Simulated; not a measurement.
Geometry optimisation: input, command and trajectory.

```yaml
crystal:
  lattice:
    - [2.836401444, 0.0, 0.0]
    - [0.0, 2.836401444, 0.0]
    - [0.0, 0.0, 2.836401444]
  atoms:
    - { symbol: Mn, position: [0.0, 0.0, 0.0] }
    - { symbol: V, position: [0.5, 0.5, 0.5] }
basis:
  ecutwfc: 420
kpoints:
  mp_grid: { grid: [14, 14, 14] }
hamiltonian:
  xc: pbesol
scf:
  occupations: { method: gaussian, width: 0.1 }
output:
  forces: true
  stress: true
  eigenvalues: true
relax:
  adjacent_minimum: "off"
  f_tol: 0.005
  max_steps: 80
  cell: { stress_tol: 0.05 }
```

```bash
dft run input.yaml --threads 1 --pin off --max-ram 2560MiB --backend cpu --events-out ev --progress --plain --runs-dir out
```

These are results of DFT PBEsol, scalar-relativistic, plane waves, PAW, not measurements.

Of 3 frames 3 are shown, positions in Å and forces in eV/Å; the SCF threshold varies from step to step. Steps run on the plane waves of an earlier cell, with a Pulay correction in the pressure. The basis is chosen afresh for the last frame, the zero of the energies, and at times for earlier ones too; energy and pressure step there, also at an unchanged geometry. Spin polarisation was left out; whether the Mn atoms would carry moments isn't shown by this run.

```xyz
2
Lattice="2.8364 0.0000 0.0000 0.0000 2.8364 0.0000 0.0000 0.0000 2.8364" Properties=species:S:1:pos:R:3:forces:R:3 pbc="T T T" step=1 free_energy_over_end_meV_per_atom=0.00 pressure_GPa=0.21
Mn    0.0000    0.0000    0.0000    0.0000    0.0000    0.0000
V     1.4182    1.4182    1.4182    0.0000    0.0000    0.0000
2
Lattice="2.8370 0.0000 0.0000 0.0000 2.8370 0.0000 0.0000 0.0000 2.8370" Properties=species:S:1:pos:R:3:forces:R:3 pbc="T T T" step=2 free_energy_over_end_meV_per_atom=0.00 pressure_GPa=0.04
Mn    0.0000    0.0000    0.0000    0.0000    0.0000    0.0000
V     1.4185    1.4185    1.4185    0.0000    0.0000    0.0000
2
Lattice="2.8370 0.0000 0.0000 0.0000 2.8370 0.0000 0.0000 0.0000 2.8370" Properties=species:S:1:pos:R:3:forces:R:3 pbc="T T T" step=3 free_energy_over_end_meV_per_atom=0.00 pressure_GPa=0.04
Mn    0.0000    0.0000    0.0000    0.0000    0.0000    0.0000
V     1.4185    1.4185    1.4185    0.0000    0.0000    0.0000
```

It took 10 s on 1 thread of Arm Neoverse V1, with other jobs on the host, peak memory 0.35 GiB.